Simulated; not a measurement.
**BaVO3: magnetic order and moments**

One table from this session's results is given with a row withheld; the runs are named, their logs left out.

Method: DFT PBE, scalar-relativistic, plane waves, PAW.

**The system as given**

Symmetry: Pm-3m, No. 221, cubic system. The conventional cell has a = 3.982 Å, b = 3.982 Å, c = 3.982 Å, α = 90.00°, β = 90.00°, γ = 90.00°. Ba (site symmetry m-3m) is surrounded by 12 O at 2.82 Å. Around V (site symmetry m-3m) lie 6 O at 1.99 Å. O (site symmetry 4/mmm) is surrounded by 2 V at 1.99 Å and 4 Ba at 2.82 Å.

As a file:

```
CELL_PARAMETERS angstrom
3.98249 0.00000 0.00000
0.00000 3.98249 0.00000
0.00000 0.00000 3.98249
ATOMIC_POSITIONS crystal
Ba 0.00000 0.00000 0.00000
V 0.50000 0.50000 0.50000
O 0.50000 0.00000 0.50000
O 0.00000 0.50000 0.50000
O 0.50000 0.50000 0.00000
```

Source of the structure: the Materials Project (structure only). It is taken as it stands there.

Set-up of the first run:

input.yaml reads:

```yaml
crystal:
  lattice:
    - [3.982485, 0.0, 0.0]
    - [0.0, 3.982485, 0.0]
    - [0.0, 0.0, 3.982485]
  atoms:
    - { symbol: Ba, position: [0.0, 0.0, 0.0] }
    - { symbol: V, position: [0.5, 0.5, 0.5], spin: 2.0 }
    - { symbol: O, position: [0.5, 0.0, 0.5] }
    - { symbol: O, position: [0.0, 0.5, 0.5] }
    - { symbol: O, position: [0.5, 0.5, 0.0] }
basis:
  ecutwfc: 420
kpoints:
  mp_grid: { grid: [4, 4, 4] }
hamiltonian:
  xc: pbe
scf:
  occupations: { method: gaussian, width: 0.1 }
output:
  forces: true
  stress: true
  eigenvalues: true
  populations: true
magnetization:
  spin_polarized: true
```

Run with:

```bash
$ dft run input.yaml --threads 1 --pin off --max-ram 2560MiB --backend cpu --events-out ev --progress --plain --runs-dir out
```

Among the steps run: A first look at the start; The base run; Start: no spin polarisation; Magnetic start: ferromagnetic; Magnetic start: large parallel starting moments; Start: antiferromagnetic, doubled cell, propagation vector (0, 0, 1/2); Start: antiferromagnetic, doubled cell, propagation vector (0, 1/2, 1/2); Magnetic start: antiferromagnetic, doubled cell, propagation vector (1/2, 1/2, 1/2); Start: small parallel starting moments.

One table of the session follows, with a row left open; its other results are not shown here.

It belongs to the step «The magnetic starts in order of energy». 

```
                                                              start  energy above the lowest (meV/atom)  pressure (GPa)
                                                      ferromagnetic                                0.00            -4.1
                                    large parallel starting moments                                0.00            -4.1
                                    small parallel starting moments                                0.00            -4.1
    antiferromagnetic, doubled cell, propagation vector (0, 0, 1/2)                                0.34            -4.0
  antiferromagnetic, doubled cell, propagation vector (0, 1/2, 1/2)                                   ?               ?
                                                            no spin                                2.37            -4.2
antiferromagnetic, doubled cell, propagation vector (1/2, 1/2, 1/2)                                2.37            -4.2
```

Estimate the missing values for antiferromagnetic, doubled cell, propagation vector (0, 1/2, 1/2).

As computed: energy above the lowest (meV/atom): 2.07; pressure (GPa): -4.1. In the column «energy above the lowest (meV/atom)» it lies between antiferromagnetic, doubled cell, propagation vector (0, 0, 1/2) (0.34) and no spin (2.37).

Caveats from the session: Only these starts were tried, so a lower state is not ruled out. Warnings in the runs' records: seeded moment not kept.

Time and hardware: 9 of the runs behind this (PBE single point; inputs of 5 to 10 atoms) took 6.5 s to 2.3 min of wall time each (median 46 s), on one thread of Arm Neoverse N1. The hosts were shared, and the program was a development build.
